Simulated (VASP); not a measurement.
A run of VASP 6.6.1 is set up as follows.

INCAR

```
PREC = Accurate
ENCUT = 520
EDIFF = 1E-7
ISMEAR = 0
SIGMA = 0.01
LREAL = False
LASPH = True
NELM = 150
ALGO = Normal
ISIF = 2
LWAVE = False
LCHARG = False
ISPIN = 2
MAGMOM = 4
LORBIT = 11
LMAXMIX = 4
LDAU = True
LDAUTYPE = 1
LDAUL = 2
LDAUU = 6.2
LDAUJ = 0.5
LDAUPRINT = 1
GGA = PS
IBRION = 2
NSW = 40
EDIFFG = -0.01
```

The input KPOINTS:

```
Automatic mesh
0
Gamma
  12 12 12
```

The input POSCAR:

```
Mn
1.0
   -1.5634790000      1.6064500000      1.5769860000
    1.5254210000     -1.5542080000      1.4866870000
    1.5294680000      1.5201970000     -1.5247440000
Mn
1
Direct
    0.0022050000      0.0100530000      0.0000380000
```

Potentials or basis: VASP PAW PBE potentials, release 54 (Mn_pv).

Run with:

```sh
$ cat potpaw_PBE.54/Mn_pv/POTCAR > POTCAR
$ mpirun -np 1 vasp_std > vasp.out
```

Estimate the net moment.

4.27 μB per cell.

Estimate the band gap on the k mesh.

none (metal or under the smearing width).

What does it give for the site moments?

Mn +4.21 μB.

Final structure:
```xyz
1
Lattice="-1.5635 1.6064 1.5770 1.5254 -1.5542 1.4867 1.5295 1.5202 -1.5247" Properties=species:S:1:pos:R:3 pbc="T T T"
Mn    0.0119   -0.0120    0.0184
```

Caveat: the relaxation stopped at its first step, so nothing moved; the U is typed as a test and isn't derived for this compound. The state reached can hang on the start; a lower one may exist.

Time and hardware: the PBEsol+U relaxation behind this took 2.5 min on one MPI rank of Intel Xeon Platinum 8559C (Emerald Rapids). The host was shared, so the time is rough.
